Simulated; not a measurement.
A surface is cut from this relaxed crystal of NbN:

```cif
data_structure
_symmetry_space_group_name_H-M 'P 1'
_symmetry_Int_Tables_number 1
_cell_length_a 3.1265
_cell_length_b 3.1265
_cell_length_c 3.1265
_cell_angle_alpha 60.000
_cell_angle_beta 60.000
_cell_angle_gamma 60.000
_cell_volume 21.61
loop_
_atom_site_label
_atom_site_type_symbol
_atom_site_fract_x
_atom_site_fract_y
_atom_site_fract_z
_atom_site_occupancy
Nb1 Nb 0.50000 0.50000 0.50000 1
N1 N 0.00000 0.00000 0.00000 1
```

Miller indices refer to the conventional cell of Fm-3m (No. 225), a = 4.422 Å, b = 4.422 Å, c = 4.422 Å, α = 90.00°, β = 90.00°, γ = 90.00°.

The (111) slab of 9 planes, 10.2 Å thick with 15 Å of vacuum as cut; outer planes N (top) and N (bottom).

Method: DFT PBE, scalar-relativistic, plane waves, PAW. Settings: cutoff 420 eV, Γ-centred mesh 12×12×1 on the computed 9-atom cell, Gaussian smearing of 0.10 eV; no spin polarisation. A dipole correction removes the field between periodic images along c.

The slab isn't stoichiometric (Nb4N5), so its surface energy depends on the chemical potentials; it is given with the excess atoms taken from the element's standard state, a limit at which the compound may itself be unstable, so the figure can be too low. The work function read from the bulk's Fermi level differs by 0.40 eV, so the slab's middle doesn't match the bulk reference (too thin, or relaxed to another structure or magnetic state).

Results for the relaxed slab:

```json
{
  "Surface energy with the excess atoms taken from the elements": "0.30 J/m²",
  "Work function": "5.64 eV"
}
```

Relaxation lowers the energy by 1.826 J/m² a face; the largest move is 0.263 Å.

```
plane (bottom to top) atoms spacing to next, bulk (Å) relaxed (Å) change (%)
                    1      N                      1.276        0.900       -29.5
                    2     Nb                      1.276        1.361        +6.7
                    3      N                      1.276        1.288        +0.9
                    4     Nb                      1.276        1.294        +1.4
                    5      N                      1.276        1.294        +1.4
                    6     Nb                      1.276        1.288        +0.9
                    7      N                      1.276        1.361        +6.7
                    8     Nb                      1.276        0.900       -29.5
                    9      N
```

Spin polarisation was left out, and a magnetic state may lie lower.

Time and hardware: 3 of the runs behind this took 4 to 49 s of wall time each, on one thread of Intel Xeon 6975P-C (Granite Rapids), where recorded. Of these: PBE relaxation, 49 s. Launch command of the longest: `dft run input.yaml --threads 1 --pin off --max-ram 2560MiB --backend cpu --events-out ev --progress --plain --runs-dir out`. Some hosts were shared with other jobs. The program was a development build.
